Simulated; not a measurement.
Input of a run:

File input.yaml:

```yaml
crystal:
  lattice:
    - [3.63966418, 0.0, 0.0]
    - [-1.81983209, 3.1520416411, 0.0]
    - [0.0, 0.0, 6.05556247]
  atoms:
    - { symbol: Hf, position: [0.0, 0.0, 0.0] }
    - { symbol: S, position: [0.3333333333, 0.6666666667, 0.23604795] }
    - { symbol: S, position: [0.6666666667, 0.3333333333, 0.76395205] }
kpoints:
  mp_grid: { grid: [6, 6, 4] }
scf:
  occupations: { method: fermi_dirac, width: 0.04 }
hamiltonian:
  xc: pbe
  pseudopotentials: { kind: all_electron, lapw: { basis_error: 0.002 } }
output:
  forces: true
  stress: true
  eigenvalues: true
```

Potentials or basis: all-electron LAPW, scalar-relativistic.

Command:

```console
$ dft run input.yaml --threads 2 --pin off --max-ram 5120MiB --backend cpu --events-out ev --progress --plain --runs-dir out
```

Q: Estimate the band gap on the k mesh.

A: 1.21 eV, indirect (least direct gap 1.98 eV).

Q: Predict the pressure.

A: 2.0 GPa.

Q: Estimate the largest force.

A: 0.214 eV/Å.

Forces in eV/Å, atoms in the order of the input:
```
Hf   0.000  0.000  0.000
S    0.000  0.000  0.214
S    0.000  0.000 -0.214
```

Caveat: spin-orbit coupling is left out, which moves the levels of the heavy elements; this functional lacks dispersion, which binds the layers, so the pressure and a relaxed spacing across them are unreliable.

**Measured values to compare with.**

“Stress-Tuned Optical Transitions in Layered 1T-MX2 (M= Hf, Zr, Sn; X= S, Se) Crystals”, 2022, arxiv:2210.12074 quotes, for a bulk crystal of HfS2: band gap 1.96 eV (indirect).

A measured gap of HfS2 is 1.96 eV (indirect; quoted in “Stress-Tuned Optical Transitions in Layered 1T-MX2 (M= Hf, Zr, Sn; X= S, Se) Crystals”, 2022, arxiv:2210.12074); the calculated 1.21 eV misses it by -0.75 eV. Spin-orbit coupling on Hf is left out. The value is that of PBE on a finite k mesh, which can miss the band edges, without temperature or zero-point motion. Semilocal functionals fall short of measured gaps as a rule. The cell is a database's relaxed one, not the measured one, which moves gaps too.

The PBE single point behind this (3 atoms in its input) needed 2.2 s (wall time) on 2 threads of AMD EPYC 9R45 (Zen 5), with a peak memory of 0.36 GiB. The host was shared, so the time is rough. The program was a development build.
